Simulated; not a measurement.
# LaS (Fm-3m): settings compared

Aim: see how the results for LaS move with the level of theory and the settings. Levels: PBE, PBEsol+D3(BJ). Tasks: band structure, elastic constants, single point, equation of state.

Program: an electronic-structure code. These are calculated values, not measurements. Logs are shortened: lines on timing, memory, paths and dates and some standing lists are left out, and cuts for length are marked.

### 1 The structure

Symmetry: Fm-3m, No. 225, cubic system. The conventional cell has a = 5.854 Å, b = 5.854 Å, c = 5.854 Å, α = 90.00°, β = 90.00°, γ = 90.00°. Around La (site symmetry m-3m) lie 6 S at 2.93 Å. Around S (site symmetry m-3m) lie 6 La at 2.93 Å.

### 2 Band structure, PBE

The input, input.yaml:

```yaml
crystal:
  lattice:
    - [0.0, 2.927, 2.927]
    - [2.927, 0.0, 2.927]
    - [2.927, 2.927, 0.0]
  atoms:
    - { symbol: La, position: [0.0, 0.0, 0.0] }
    - { symbol: S, position: [0.5, 0.5, 0.5] }
hamiltonian:
  xc: pbe
  pseudopotentials: { kind: paw }
kpoints:
  mp_grid: { grid: [8, 8, 8] }
  band_path:
    path:
      - [[0.0, 0.0, 0.0], [0.5, 0.0, 0.5], [0.5, 0.25, 0.75], [0.375, 0.375, 0.75], [0.0, 0.0, 0.0], [0.5, 0.5, 0.5], [0.625, 0.25, 0.625], [0.5, 0.25, 0.75], [0.5, 0.5, 0.5], [0.375, 0.375, 0.75]]
      - [[0.625, 0.25, 0.625], [0.5, 0.0, 0.5]]
    npoints: 14
scf:
  occupations: { method: fermi_dirac, width: 0.05 }
  n_extra_bands: 6
output:
  forces: true
  stress: true
  eigenvalues: true
  fatbands: false
  write_density: true
  write_potential: true
  elf: true
  volumetric_format: npy
```

Potentials or basis: built-in PAW.

On the command line:

```sh
> dft run input.yaml --threads 2 --pin off --max-ram 5120MiB --backend cpu --events-out ev --progress --plain --runs-dir out
```

Output:

```text
Warning: RAYON_NUM_THREADS=2 ignored (pool sized by the plan → 2); use --threads N
scf.n_extra_bands = 6 over 9 filled bands (N_el = 17.0): the run solves 15 bands
Engine: dft, aarch64-unknown-linux-gnu
Pseudopotentials: kind: paw
Pseudopotential: La, paw, valence charge 11, recommended cutoff 420 eV (normal), La.paw
Pseudopotential: S, paw, valence charge 6, recommended cutoff 420 eV (normal), S.paw
Functional definition: PBE
  parameter kappa = 0.804
  parameter beta = 0.06672455060314922
  exchange = pbe_x(kappa = kappa, mu = beta*pi^2/3)
  correlation = pbe_c(beta = beta)
Crystal: 2 atoms, lattice volume = 50.153 Å³
Basis set: ecut = 420 eV, 941 PW (Γ), exchange–correlation on 60×60×60 points (8 copies of the dense FFT grid, shifted against one another)
Bands: 15, of which v1, the nominal top of the filled ones, is band 9 counted from 1 (8 counted from 0)
Symmetry: 48 space group operations
Space group: Fm-3m (ITA 225), of the structure as read, at distance tolerance 3.7e-5 Å
k-points: 29 of 512
Non-local potential: La, projectors of the file, l = 0: 3, l = 1: 2, l = 2: 2, l = 3: 3
Non-local potential: S, projectors of the file, l = 0: 2, l = 1: 2, l = 2: 2
PAW form: soft (Blöchl's): semilocal exchange-correlation on the pseudo side does not see the compensation charge
PAW one-centre angular grid: La, 590 points (default); XC on 64 Gauss nodes
PAW one-centre angular grid: S, 110 points (default); XC on 64 Gauss nodes
Initial density: superposition of atomic densities (neutral atoms: chi_scale 0, normalization atom), corrected by the library's trained network
Initial wavefunctions: pseudopotential atomic-orbital guess
Functional: x = pbe(κ = 0.804, μ = 0.2195149727645171), c = pbe(β = 0.06672455060314922)
SCF iter   1: F=—  HF=-7156.500917 eV  |F-HF|=—  |Δ(HF+E_count)|=         —  Δρ=1.11e-3  dr2=4.49e-4  ethr=1.77e-3  ⟨swp⟩=5.0  Hψ=2093  notcnv=0
preconditioner: auto → none  [insulator: Δε(μ)=0.200 eV  Ē_g=11.936 eV  σ=0.050 eV  W_gap=0.62  n_scr=14 (ndim 8)  ℏωp=20.3 eV  f_vac=0.000  D(μ)=1.32/eV (n_scr^D=14)  ε∞_Penn≈3.9]
SCF iter   2: F=—  HF=-7156.500190 eV  |F-HF|=—  |Δ(HF+E_count)|=   7.27e-4  Δρ=5.47e-4  dr2=1.27e-4  ethr=2.64e-6  ⟨swp⟩=2.0  Hψ=1073  notcnv=0  defer=28
SCF iter   3: F=—  HF=-7156.500247 eV  |F-HF|=—  |Δ(HF+E_count)|=   5.66e-5  Δρ=2.87e-4  dr2=1.97e-5  ethr=7.50e-7  ⟨swp⟩=2.0  Hψ=541  notcnv=0  defer=28
SCF iter   4: F=—  HF=-7156.500283 eV  |F-HF|=—  |Δ(HF+E_count)|=   3.65e-5  Δρ=1.27e-4  dr2=3.46e-6  ethr=1.16e-7  ⟨swp⟩=2.0  Hψ=505  notcnv=0  defer=28
SCF iter   5: F=—  HF=-7156.500294 eV  |F-HF|=—  |Δ(HF+E_count)|=   1.04e-5  Δρ=2.91e-5  dr2=1.97e-7  ethr=2.04e-8  ⟨swp⟩=3.0  Hψ=674  notcnv=0  defer=28
SCF iter   6: F=-7156.500294 eV  HF=-7156.500294 eV  |F-HF|=1.04e-9  |Δ(HF+E_count)|=   4.49e-7  Δρ=7.25e-6  dr2=1.81e-8  ethr=5.88e-10  ⟨swp⟩=10.3  Hψ=2823  notcnv=0
SCF 1 converged in 6 iterations: F = -7156.500294 eV  dr2 = 1.81e-8
NSCF: frozen V_eff on 142 k-points
SCF converged after 6 iterations
Free energy (F): -7156.500294 eV
Harris-Foulkes:  -7156.500294 eV  (|F-HF|=1.04e-9)
Internal energy: -7156.489572 eV  (E = F + TS)
E sigma→0 (E₀):  -7156.494933 eV
Entropy (-TS):   -0.010722 eV (-5.361 meV/atom)
Fermi energy:    11.739041 eV
--- Per-component energies (eV) ---
  E_band       = -20.730225
  E_kinetic    = 301.217523
  E_local      = -389.266803  (includes V_loc(G=0)·N_el)
  E_nonlocal   = 124.770390
  E_hartree    = 124.518595
  E_xc         = -237.877672
  E_vxc        = -236.984679  (∫ρ·V_xc dr)
  E_paw        = -6017.627977  (= ΣΔE_a)
  E_vpaw       = -69.506206  (= ΣTr[D̂ρ^β])
  E_aug_tail   = 0.000002  (compensation charges beyond the density's cutoff)
  E_ewald      = -1062.223630
  E_smearing   = -0.010722  (= −TS)
  E_closure    = -0.000000  (closes the sum)
  Σ components = -7156.500294   (vs F -7156.500294, Δ=0.00e0)
--- Forces (eV/Å), atoms counted from 1 ---
  atom   1  La    -0.00000000     0.00000000     0.00000000
  atom   2  S      0.00000000    -0.00000000     0.00000000
  max |Σ_I F_I| component: 7.03e-30 eV/Å
--- Stress (GPa, compression-positive) ---
        1.254912       0.000000       0.000000
        0.000000       1.254912       0.000000
        0.000000       0.000000       1.254912
  P = ⅓ Tr σ = 1.2549 GPa (12.549 kbar)
--- Band table (eV; the first three rows and the last of 29) ---
  k-point 0: bands = ["-21.3134", "-4.8264", "-4.8264", "-4.8264", "-2.1724", "8.4742", "8.4742", "8.4742", "11.9513", "11.9513", "11.9513", "12.9184", "12.9184", "13.0469", "13.2855"]
  k-point 1: bands = ["-21.3023", "-5.0740", "-4.8349", "-4.8349", "-1.8874", "7.9720", "8.1707", "8.1707", "11.8830", "12.1678", "12.1678", "13.2135", "13.2135", "13.2838", "13.7534"]
  k-point 2: bands = ["-21.2751", "-5.5438", "-4.8551", "-4.8551", "-1.3204", "7.0322", "7.6015", "7.6015", "12.0142", "12.6843", "12.6843", "13.4732", "13.4732", "13.5537", "13.7589"]
  k-point 28: bands = ["-21.2127", "-5.3293", "-5.3169", "-5.3169", "-1.4961", "7.0209", "7.9885", "7.9885", "12.2063", "12.2063", "13.4698", "13.4698", "13.5305", "13.6511", "13.6628"]
```

rho_z.tsv:

```text
# z_ang	rho[e/angstrom^3]
# format = dft-planar-average/11
# lattice	0.000000000	2.927000000	2.927000000
# lattice	2.927000000	0.000000000	2.927000000
# lattice	2.927000000	2.927000000	0.000000000
# sites	2
# site	57	0.000000000	0.000000000	0.000000000
# site	16	2.927000000	2.927000000	2.927000000
0.000000	4.273871e-1
0.137980	4.248425e-1
0.275960	4.173655e-1
0.413940	4.049530e-1
0.551920	3.869842e-1
0.689901	3.632533e-1
[... 22 lines left out ...]
3.863443	4.173655e-1
4.001423	4.248425e-1
```

It took 1.8 s on 2 threads of Arm Neoverse V1, shared host; peak memory 0.33 GiB.

Results:

| Property | Result |
| --- | --- |
| Free energy | -7156.5003 eV |
| Pressure | 1.3 GPa |
| Band gap on the k mesh | none (metal or under the smearing width) |

Levels at the corners of the path, in eV from the Fermi level:
| point | band 5 | band 6 | band 7 | band 8 | band 9 | band 10 | band 11 | band 12 |
| --- | --- | --- | --- | --- | --- | --- | --- | --- |
| Γ | -13.91 | -3.26 | -3.26 | -3.26 | 0.21 | 0.21 | 0.21 | 1.18 |
| X | -13.80 | -3.67 | -3.31 | -3.31 | -1.85 | 1.66 | 1.67 | 1.79 |
| W | -13.24 | -4.72 | -3.75 | -3.75 | 0.47 | 0.47 | 1.73 | 1.73 |
| K | -13.28 | -4.43 | -4.02 | -3.76 | -0.48 | 1.44 | 1.56 | 1.74 |
| Γ | -13.91 | -3.26 | -3.26 | -3.26 | 0.21 | 0.21 | 0.21 | 1.18 |
| L | -12.39 | -5.75 | -4.74 | -4.74 | 1.11 | 1.48 | 1.48 | 1.83 |
| U | -13.28 | -4.43 | -4.02 | -3.76 | -0.48 | 1.44 | 1.56 | 1.74 |
| W | -13.24 | -4.72 | -3.75 | -3.75 | 0.47 | 0.47 | 1.73 | 1.73 |
| L | -12.39 | -5.75 | -4.74 | -4.74 | 1.11 | 1.48 | 1.48 | 1.83 |
| K | -13.28 | -4.43 | -4.02 | -3.76 | -0.48 | 1.44 | 1.56 | 1.74 |
| U | -13.28 | -4.43 | -4.02 | -3.76 | -0.48 | 1.44 | 1.56 | 1.74 |
| X | -13.80 | -3.67 | -3.31 | -3.31 | -1.85 | 1.66 | 1.67 | 1.79 |

Caveat: spin-orbit coupling is left out, which moves the levels of the heavy elements.

### 3 Elastic constants, PBE

The input, input.yaml:

```yaml
crystal:
  lattice:
    - [0.0, 2.927, 2.927]
    - [2.927, 0.0, 2.927]
    - [2.927, 2.927, 0.0]
  atoms:
    - { symbol: La, position: [0.0, 0.0, 0.0] }
    - { symbol: S, position: [0.5, 0.5, 0.5] }
hamiltonian:
  xc: pbe
  pseudopotentials: { kind: paw }
kpoints:
  mp_grid: { grid: [7, 7, 7] }
scf:
  occupations: { method: fermi_dirac, width: 0.05 }
output:
  forces: true
  stress: true
elastic:
  mode: relaxed_ion
  stencil: two_point
```

Potentials or basis: built-in PAW.

On the command line:

```sh
> dft run input.yaml --threads 2 --pin off --max-ram 5120MiB --backend cpu --events-out ev --progress --plain --runs-dir out
```

Output:

```text
Warning: RAYON_NUM_THREADS=2 ignored (pool sized by the plan → 2); use --threads N
[... 9 set-up lines as earlier in the session ...]
Crystal: 2 atoms, lattice volume = 50.153 Å³
Basis set: ecut = 420 eV, 941 PW (Γ), exchange–correlation on 60×60×60 points (8 copies of the dense FFT grid, shifted against one another)
Bands: 13, of which v1, the nominal top of the filled ones, is band 9 counted from 1 (8 counted from 0)
[... 107 lines left out ...]
  dense FFT box of the reference and of every strained cell: 30×30×30
  strains applied: 11, 23; error gains: componentwise 1.00 (the most a stress slope's error grows in a printed constant), spectral 1.73 (1 for all six strains in a standard setting)
  C = ∂σ_k/∂η_j (tension-positive GPa; Voigt order 11 22 33 23 13 12):
       199.245     28.926     28.926     -0.000     -0.000     -0.000
        28.926    199.245     28.926     -0.000     -0.000     -0.000
        28.926     28.926    199.245     -0.000     -0.000     -0.000
         0.000     -0.000     -0.000     19.578     -0.000     -0.000
        -0.000      0.000     -0.000      0.000     19.578      0.000
        -0.000      0.000     -0.000     -0.000     -0.000     19.578
  reference stress σ⁰ (GPa):     -1.293     -1.293     -1.293     -0.000     -0.000      0.000
  C* (energy form; C + prestress term) asymmetry max|C*_kj − C*_jk| = 1.421e-14 GPa — a small one proves nothing (zero by symmetry where the batch's group is 432, −43m or m−3m); a large one is finite-difference/SCF noise where every solve meets its electron count
  moduli (Voigt/Reuss/Hill, GPa): K = 85.70/85.70/85.70   G = 45.81/28.29/37.05   E = 97.16   ν = 0.311
  mechanically stable: yes (min eigenvalue of sym C = 19.58 GPa)
  strain η (Voigt 11):  stress-route row diagonal C_11 = 199.24 GPa, energy-path curvature d²(F+E_count+ΔE)/dδ²/Ω₀ = 199.22 GPa
         δ    σ_11 (GPa)             F (eV)   n_scf  n_hpsi   n_pw
    -2.000e-3      -1.6965       -7156.4906268       8   12030    990   relax 0 steps, max|allowed force component| 9.86e-31 eV/Å
     2.000e-3      -0.8996       -7156.4922476       6   10146    998   relax 0 steps, max|allowed force component| 3.55e-30 eV/Å
  strain η (Voigt 23):  stress-route row diagonal C_44 = 19.58 GPa, energy-path curvature d²(F+E_count+ΔE)/dδ²/Ω₀ = 20.21 GPa
         δ    σ_23 (GPa)             F (eV)   n_scf  n_hpsi   n_pw
    -2.000e-3      -0.0392       -7156.4915497       8   18482    990   relax 0 steps, max|allowed force component| 4.04e-30 eV/Å
     2.000e-3       0.0392       -7156.4915497       5   16054    990   relax 0 steps, max|allowed force component| 1.18e-30 eV/Å
```

elastic_members.tsv:

```text
# convention: tension-positive GPa; Voigt order 11 22 33 23 13 12; engineering shear strains; stresses and constants hold the Pulay correction, whose part of sigma0, of c and of each member's stress the lines and columns named pulay_correction_..._gpa give (of c_energy it is that of c and, on the columns of strains 1 to 3, that of sigma0; of a layer's constants it is that of c in the plane, times a tenth of its plane spacing in ang); where a line pulay_correction_withheld stands none holds it
[... 10 lines left out ...]
3	2.0000000000e-3	-1.2921733852e0	-1.2926562047e0	-1.2926562047e0	3.9156861167e-2	-2.0845000647e-15	6.9483335492e-16	-7.1564915497e3	-7.1564849603e3	5	16054	990	0	1.1832913578e-30	0.0000000000e0	-4.9593201341e-3	-4.9424906942e-3	-4.9424906942e-3	9.5690995010e-6	9.1179914128e-20	-2.0144399633e-20	8.3011154657e-7	0.0000000000e0
```

It took 5.9 s on 2 threads of Arm Neoverse V1, shared host; peak memory 0.37 GiB.

What came out:

```yaml
Free_energy: -7156.4916 eV
Pressure: 1.3 GPa
Band_gap_on_the_k_mesh: none (metal or under the smearing width)
Elastic_constants_C11_C12_C44: 199, 29, 20 GPa
Voigt_bulk_modulus: 86 GPa
```

Elastic tensor in Voigt notation (GPa, in the Cartesian axes of the cell as first typed):
```
199  29  29   0   0   0
 29 199  29   0   0   0
 29  29 199   0   0   0
  0   0   0  20   0   0
  0   0   0   0  20   0
  0   0   0   0   0  20
```

Caveat: elastic constants of metals need much finer meshes, so these are rough.

[end of part 1 of 2]
